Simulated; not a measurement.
The system is BaGaGeH.

```
Ba Ge Ga H
1.0
     4.33440    0.00000    0.00000
    -2.16720    3.75370    0.00000
     0.00000    0.00000    5.18950
Ba Ge Ga H
1 1 1 1
Direct
  0.00000 0.00000 0.00000
  0.33333 0.66667 0.44370
  0.66667 0.33333 0.54320
  0.66667 0.33333 0.87300
```

Base run:

* Program: an electronic-structure code
* Functional: HSE06 form with a typed share of exact exchange
* Potentials or basis: built-in PAW
* Cutoff: 420 eV (not typed: the program's choice for these potentials)
* k mesh: 4 × 4 × 3
* Occupations: fermi-dirac, width 0.05 eV
* Spin: no spin polarisation

Its results: band gap on the k mesh 1.00 eV, indirect (least direct gap 1.16 eV); pressure 0.5 GPa; largest force 0.088 eV/Å.

The run is repeated on the same cell with these changes: screening (1/å) from 0.3 to 0.1. What comes out?

Band gap on the k mesh 1.37 eV, indirect (least direct gap 1.55 eV); pressure 0.1 GPa; largest force 0.084 eV/Å.

Caveats: odd divisions of the mesh miss points on the zone boundary, where band edges often lie, so the gap on the mesh can be too wide; spin-orbit coupling is left out, which moves the levels of the heavy elements; the PAW data sets come from PBE, with cores solved anew for the run's functional, which leaves a small shift of forces and pressure; the thresholds are loose for stress.

A k mesh can miss the band edges.

Of two timed runs behind this (inputs of 4 atoms), the shorter took 21 s of wall time and the longer 22 s, on 2 threads of Intel Xeon Platinum 8559C (Emerald Rapids). Launch command: `dft run input.yaml --threads 2 --pin off --max-ram 5632MiB --backend cpu --events-out ev --progress --plain --runs-dir out`. The hosts were shared, so the times are rough. The program was a development build.
